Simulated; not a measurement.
**Sensitivity of the gradients in In2O3 with Cr replacing In to the input**

Cell: a supercell of In2O3 (corundum type, R-3c) built from a structure deposited in the COD, with all atoms left at the host's positions.

Space group R3:H (No. 146); a = 10.9740, c = 14.5100 Å, γ = 120.00°.

```csv
site,Wyckoff,site symmetry,x,y,z
Cr,3a,3.,0.0000,0.0000,0.3573
In2,9b,1,0.1667,0.8333,0.6906
In5,3a,3.,0.0000,0.0000,0.1427
In6,9b,1,0.1667,0.8333,0.4760
In9,3a,3.,0.0000,0.0000,0.6427
In10,9b,1,0.8333,0.1667,0.3094
In13,3a,3.,0.0000,0.0000,0.8573
In14,9b,1,0.8333,0.1667,0.5240
O17,9b,1,0.8157,0.9823,0.5833
O18,9b,1,0.3157,0.4823,0.5833
O19,9b,1,0.1490,0.1490,0.2500
O20,9b,1,0.3157,0.9823,0.5833
O29,9b,1,0.1843,0.0177,0.4167
O30,9b,1,0.6843,0.5177,0.4167
O31,9b,1,0.8510,0.8510,0.7500
O32,9b,1,0.6843,0.0177,0.4167
```

One atom of each set is listed; the run and its k-mesh use a cell of 40 atoms with edges of 7.97, 7.97, 7.97 Å.

Reference run. The numbers come from a DFT calculation (PBE, plane waves and PAW, scalar-relativistic, collinear spin, 420 eV cutoff, Γ-centred 3×3×3 k-points, Fermi–Dirac smearing 0.01 eV). Start moments as typed (μB): 3 on each Cr, none on the rest.

Q: The input is changed as follows: `basis.ecutwfc`: not typed → 250 eV; `total_charge`: not typed → -1. What happens to V_zz (10²¹ V/m²) and η?

A: 

```tsv
site	V_zz reference	η reference	V_zz changed	η changed
Cr	0.030	0.00	0.24	0.00
In5	4.68	0.00	4.66	0.00
In6	4.84	0.02	5.10	0.11
In14	4.70	0.11	4.96	0.13
O17	-4.62	0.55	-3.85	0.57
O18	-4.51	0.55	-3.78	0.58
O19	-4.34	0.55	-3.59	0.60
O20	-4.53	0.57	-3.72	0.59
O29	-4.65	0.58	-3.58	0.55
O30	-4.62	0.51	-3.82	0.54
O31	-4.57	0.53	-3.76	0.58
O32	-4.46	0.54	-3.81	0.58
```

The largest change of V_zz is on O29, from -4.65 to -3.58. In per cent, |V_zz| changes by 0 to +5 on In, -23 to -15 on O (all sites that start above 2). On In14 V_xx and V_yy change places (or their axes turn by over 50°), so the two values of η hide a larger change. The table leaves out 4 of the 16 sites, with |V_zz| up to 5.04; their tensors move by 0.32 at most along any direction. The statements above cover all sites. The changed cell holds a charge of -1 on a uniform background, so it isn't the same centre. The gap no longer holds the Fermi energy in the changed run, so its gradients also hang on the k-mesh and the smearing. The absolute magnetisation of the cell goes from 3.4 to 3.8 μB. SCF iterations: 14 and 14. New warnings: cutoff below recommended. In the changed run the cutoff of 250 eV lies below the one recommended for these PAW files, so its values aren't converged ones.

On the reference run: The defect repeats with the cell of 40 atoms, so it feels its images: sites between two images don't show the values beside a lone defect, and zeros or small values of η there can come from the images' arrangement. In and O carry a gradient in the pure host already, so the values there aren't the defect's effect alone. Without spin–orbit coupling (the program notes it for In) the gradients can shift by some per cent, and by up to a factor of two, as the program warns. With a gap of 0.6 eV on this mesh, small gradients can still move by 0.1 × 10²¹ V/m² or more as the k-mesh gets denser. The cell keeps the host's lattice, where the PBE pressure is 6 GPa. The neighbours have not yet relaxed around the defect (largest force 1.7 eV/Å), so a real crystal will differ.

Run times: of two timed runs behind this (inputs of 40 atoms), the shorter needed 66 s of wall time and the longer 2 min, on 4 threads of Arm Neoverse V1. Launch command: `dft run input.yaml --threads 4 --pin off --max-ram 8192MiB --backend cpu --events-out ev --progress --plain --runs-dir out`. The machines were shared, and the program was a development build.
